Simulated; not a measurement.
Two states of MnCO₃

```
CELL_PARAMETERS angstrom
2.36137 1.36334 5.16192
-2.36137 1.36334 5.16192
0.00000 -2.72668 5.16192
ATOMIC_POSITIONS crystal
Mn 0.00000 0.00000 0.00000
Mn 0.50000 0.50000 0.50000
C 0.25000 0.25000 0.25000
C 0.75000 0.75000 0.75000
O 0.51920 0.98080 0.25000
O 0.25000 0.51920 0.98080
O 0.98080 0.25000 0.51920
O 0.48080 0.01920 0.75000
O 0.75000 0.48080 0.01920
O 0.01920 0.75000 0.48080
```

Method: PBE, with U = 2.99 eV and J = 0.81 eV on Mn d (all-electron-ortho-atomic projectors); PAW, plane waves to 420 eV, 5×5×5 Γ-centred mesh, fermi-dirac occupations (width 0.1 eV), atoms fixed.

State A: Mn1 down, Mn2 up (collinear spin). State B: Mn1 up, Mn2 up (collinear spin).

Compare the two self-consistent states.

State A is lower by 4.9 meV an atom at zero smearing.

```tsv
state	free energy (meV/atom)	largest moment in a small sphere (μB)	net moment (μB/cell)	gap on mesh (eV)	pressure (GPa)	largest force (eV/Å)
A	0.0	4.21	0.00	3.58	12.2	1.27
B	4.9	4.23	10.00	3.00	12.7	1.24
```

Origin: a database entry at a rescaled volume. Caveats: atoms or cell far from equilibrium; an odd or shifted mesh can miss the band edges, so this level's true gap may be smaller.

Of two timed runs behind this (inputs of 10 atoms), the shorter needed 46 s of wall time and the longer 81 s, on 2 threads (processor not recorded). The program was a development build.
